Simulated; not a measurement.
**Two inputs for TiH6O2F6**

Cell: a Materials Project structure (computed, not necessarily an observed phase), atoms as given.

```
CELL_PARAMETERS angstrom
5.62745 0.00000 0.00000
-2.81372 4.87351 0.00000
0.00000 0.00000 5.54400
ATOMIC_POSITIONS crystal
Ti 0.00000 0.00000 0.00000
H 0.16026 0.49156 0.27746
H 0.50844 0.66870 0.27746
H 0.49156 0.16026 0.72254
H 0.33130 0.83974 0.27746
H 0.66870 0.50844 0.72254
H 0.83974 0.33130 0.72254
O 0.33333 0.66667 0.32658
O 0.66667 0.33333 0.67342
F 0.30046 0.08639 0.20872
F 0.91361 0.21407 0.20872
F 0.08639 0.30046 0.79129
F 0.78593 0.69954 0.20872
F 0.21407 0.91361 0.79129
F 0.69954 0.78593 0.79129
```

Atoms are numbered from 1 in the order listed; like atoms form one site, named after its first atom.

Reference run. The numbers come from a DFT calculation (PBE, plane waves and PAW, scalar-relativistic, 420 eV cutoff, Γ-centred 5×5×5 k-points, Fermi–Dirac smearing 0.02 eV).

(1) The input is changed as follows: `scf.initial_density.chi_scale`: not typed → 0.0; `hamiltonian.hubbard`: not typed → {sites: [{species: Ti, l: d, u_eff: 2.0}], double_counting: amf}. What happens to V_zz (10²¹ V/m²) and η?

Answers

(1) 

```json
{"site": "Ti", "atom": "1", "V_zz reference": "-4.02", "η reference": "0.00", "V_zz changed": "-4.04", "η changed": "0.00"}
{"site": "H", "atom": "2", "V_zz reference": "2.35", "η reference": "0.19", "V_zz changed": "2.35", "η changed": "0.19"}
{"site": "O", "atom": "8", "V_zz reference": "-15.20", "η reference": "0.00", "V_zz changed": "-15.20", "η changed": "0.00"}
{"site": "F", "atom": "10", "V_zz reference": "-6.56", "η reference": "0.82", "V_zz changed": "-6.66", "η changed": "0.85"}
```

The largest change of V_zz is on F, from -6.56 to -6.66. In per cent, |V_zz| changes by +1 on Ti, 0 on H, 0 on O, +1 on F (all sites that start above 0.5). SCF iterations: 8 and 11.

Of two timed runs behind this (inputs of 15 atoms), the shorter took 19 s of wall time and the longer 23 s, on one thread of Intel Xeon Platinum 8488C (Sapphire Rapids). Launch command: `dft run input.yaml --threads 1 --pin off --max-ram 2560MiB --backend cpu --events-out ev --progress --plain --runs-dir out`. The hosts were shared with other jobs. The program was a development build.
